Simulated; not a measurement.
**The zinc blende type across octet compounds**

Method: DFT PBE+D3(BJ), scalar-relativistic, plane waves, PAW. Settings: cutoff 420 eV, Γ-centred meshes spaced at most about 0.3 Å⁻¹, and about 0.25 Å⁻¹ or finer for metals (2π included), Gaussian smearing. No spin polarisation.

The zero of energy is the elements' standard structures at the same level; no fitted shifts are applied. The references include crystalline Hg.

All take the zinc blende type, F-43m (No. 216), relaxed alike; it needn't be the stable form of each. The radius is the covalent radius averaged over the atoms; ΔX is the difference between the highest and lowest Pauling electronegativity.

```csv
compound,source,radius (Å),ΔX,a (Å),V (Å³/atom),shortest distance (Å),gap on mesh (eV),ΔE_f (eV/atom),over the lowest form computed (meV/atom),forms computed
SiGe,Materials Project,1.155,0.11,5.544,21.30,2.40,0.56,0.02,0,2
BeTe,"Materials Project, matches COD",1.170,0.53,?,?,?,?,?,?,?
HgSe,"Materials Project, matches COD",1.260,0.55,6.172,29.40,2.67,0,-0.17,0,2
InAs,COD,1.305,0.40,6.112,28.54,2.65,0,-0.18,0,3
HgTe,"Materials Project, matches COD",1.350,0.10,6.546,35.06,2.83,0,-0.10,1,4
```

Problem. Fit the lattice constant a against the radius and estimate it for BeTe.

Solution. Over the 4 rows the mean radius is 1.26750 Å and the mean lattice constant a is 6.0935 Å. The sums of products of deviations are S_xx = 0.02093 and S_xy = 0.09926, so the slope is 0.09926/0.02093 = 4.742 (r = 0.96, rms misfit 0.103 Å). At 1.170 Å the line gives 6.0935 + (4.742) × (1.170 − 1.26750) = 5.631 Å. The computed value is 5.583 Å, so the line is off by +0.048 Å, less than the largest miss among the fitted rows (0.159 Å). Series like this were kept mostly where the rows, the open one included, follow a line; many others don't.

The computed row in full:

| compound | source | radius (Å) | ΔX | a (Å) | V (Å³/atom) | shortest distance (Å) | gap on mesh (eV) | ΔE_f (eV/atom) | over the lowest form computed (meV/atom) | forms computed |
| --- | --- | --- | --- | --- | --- | --- | --- | --- | --- | --- |
| BeTe | Materials Project, matches COD | 1.170 | 0.53 | 5.583 | 21.76 | 2.42 | 1.92 | -0.30 | 0 | 2 |

The k mesh leaves some 4 meV/atom of noise in the energy of each metallic cell. Spin–orbit coupling, which can matter for Hg and Te, is left out. Kohn–Sham gaps at this level usually fall short of measured ones. The missing spin–orbit coupling can work the other way here. The zero gap of InAs F-43m may come from the functional, which often closes small gaps. Cells held in a type by symmetry can be saddle points. Some types were kept out of the candidates beforehand, so the set may lack a known form.

The lattice constant broadly follows the mean radius because in zinc blende one bond length fixes the whole cell, and that bond is roughly the sum of two atomic radii. The order breaks at HgSe and InAs: HgSe has the smaller radius but the larger cell. Both mercury compounds lie above the line and InAs below it, which suggests that the tabulated covalent radius understates the size of tetrahedral Hg(II). The good estimate for BeTe therefore supports interpolation, not a universal radius rule.

Formation energy does not follow ΔX alone. BeTe is bound much more strongly than HgSe at nearly equal ΔX, probably because the relativistically stabilised 6s shell makes mercury a poorer electron donor. The same low-lying s level underlies the known inverted band order of HgTe and HgSe, in keeping with their zero gaps. SiGe gains almost nothing from charge transfer, and its slightly positive formation energy fits its familiar occurrence as a disordered alloy, where configurational entropy favours mixing.
